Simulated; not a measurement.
## SiGe: B interstitial

Method: DFT PBE, scalar-relativistic, plane waves, PAW. (420 eV cutoff, 2×2×2 k-mesh, shifted by half a step, Gaussian smearing of 0.01 eV, collinear spin in charge 0, +2 alone)

Host crystal, relaxed:

```yaml
crystal:
  lattice:
    - [0.00000, 2.79912, 2.79912]
    - [2.79912, 0.00000, 2.79912]
    - [2.79912, 2.79912, 0.00000]
  atoms:
    - { symbol: Si, position: [0.00000, 0.00000, 0.00000] }
    - { symbol: Ge, position: [0.75000, 0.75000, 0.75000] }
```

Supercell of 32 atoms, rows in host cell vectors: 3 -1 -1; -1 3 -1; -1 -1 3. Atoms relax at the host's cell, keeping the symmetry that the supercell leaves at the site. The cell is small, so energies carry finite-size errors of tenths of an eV. The host's Kohn–Sham gap is 0.61 eV. Atoms are taken from and returned to the elements' standard states. Charged cells are corrected for image charges with the computed static dielectric tensor (mean 15.2) and aligned with the host's potential at far atoms (alignment terms reach 0.18 eV). No band-filling term is added, and the Fermi level counts from the host's valence band top.

Defect: B interstitial set at (0.250, 0.250, 0.250) of the host cell. Before relaxation its nearest neighbours are 4 Si at 2.42 Å, 6 Ge at 2.80 Å.

```json
{"charge": "+3", "E_f at the valence band top (eV)": "5.90", "over the neutral state (eV)": "1.83", "moment (μB)": "0.00", "largest move (Å)": "0.08", "atoms near the site": "4 Si at 2.35 Å, 6 Ge at 2.85 Å"}
{"charge": "+2", "E_f at the valence band top (eV)": "4.70", "over the neutral state (eV)": "0.62", "moment (μB)": "1.00", "largest move (Å)": "0.07", "atoms near the site": "4 Si at 2.35 Å, 6 Ge at 2.85 Å"}
{"charge": "+1", "E_f at the valence band top (eV)": "3.64", "over the neutral state (eV)": "-0.43", "moment (μB)": "0.00", "largest move (Å)": "0.07", "atoms near the site": "4 Si at 2.35 Å, 6 Ge at 2.85 Å"}
{"charge": "0", "E_f at the valence band top (eV)": "4.08", "over the neutral state (eV)": "0.00", "moment (μB)": "1.00", "largest move (Å)": "0.13", "atoms near the site": "4 Si at 2.30 Å, 6 Ge at 2.87 Å"}
```

Among the charges computed the stable one is +1 at the valence band top, changing to 0 at 0.43 eV. In charge +3, +2 the extra carrier would gain by moving to a band edge of the host, so it isn't bound in the gap. In charge +3, +2, 0 the cell has partly filled bands: a level of the defect may be part filled, the carrier may sit in the host's bands, or levels may cross between the k points, so transitions that involve it are doubtful. Other sites of the defect weren't tried.

Time and hardware: 8 of the runs behind this (inputs of 2 to 33 atoms) needed 0.82 s to 2.2 min of wall time each (median 20 s), on 1 to 8 threads (processor not recorded). Of these: PBE single point (32 atoms), 7.3 s on 4 threads; PBE relaxation (4 runs, 33 atoms), 32 s to 2.2 min each on 4 threads. Launch command of the longest: `dft run input.yaml --threads 4 --pin off --max-ram 6144MiB --backend cpu --events-out ev --progress --plain --runs-dir out`. Each time covers all that its run computed. The program was a development build.
